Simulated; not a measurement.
**HfPt: one input, then a changed one**

Structure from Materials Project entry mp-11455 (possibly hypothetical), not relaxed further.

First run: DFT, PBE, PAW with the program's default frozen-core files, scalar-relativistic.

Command: `dft run input.yaml --threads 1 --pin off --max-ram 2048MiB --backend cpu --events-out ev --progress --plain --runs-dir out` The run took about 4.2 s on 1 thread of a shared machine.

```yaml
crystal:
  lattice:
    - [3.329778, 0.0, 0.0]
    - [0.0, 3.329778, 0.0]
    - [0.0, 0.0, 3.329778]
  atoms:
    - { symbol: Hf, position: [0.0, 0.0, 0.0] }
    - { symbol: Pt, position: [0.5, 0.5, 0.5] }
kpoints:
  mp_grid: { grid: [11, 11, 11] }
  band_path:
    path:
      - [0.0, 0.0, 0.0]
      - [0.0, 0.5, 0.0]
      - [0.5, 0.5, 0.0]
      - [0.0, 0.0, 0.0]
      - [0.5, 0.5, 0.5]
      - [0.0, 0.5, 0.0]
      - [0.5, 0.5, 0.5]
      - [0.5, 0.5, 0.0]
    npoints: 5
scf:
  occupations: { method: fermi_dirac, width: 0.03 }
hamiltonian:
  xc: pbe
  pseudopotentials: { kind: paw }
output:
  forces: true
  stress: true
  eigenvalues: true
  efg: { contact_densities: true }
```

Result: converged; pressure 1.08 GPa; no gap on the k mesh; 7 SCF iterations.

No spin–orbit coupling, which matters for the heavy atoms here.

The input is then changed:

```diff
@@ -21,5 +21,6 @@
     npoints: 5
 scf:
-  occupations: { method: fermi_dirac, width: 0.03 }
+  occupations: { method: fermi_dirac, width: 0.05 }
+  initial_density: { chi_scale: 0.0 }
 hamiltonian:
   xc: pbe
@@ -30,3 +31,7 @@
   eigenvalues: true
   efg: { contact_densities: true }
+  write_density: true
+  write_potential: true
+  elf: true
+  volumetric_format: npy
```

Q: What does the second run give?

A: It converged; energy at zero smearing +0.4 meV/atom from the first run; pressure 1.01 GPa; no gap on the k mesh; 9 SCF iterations.
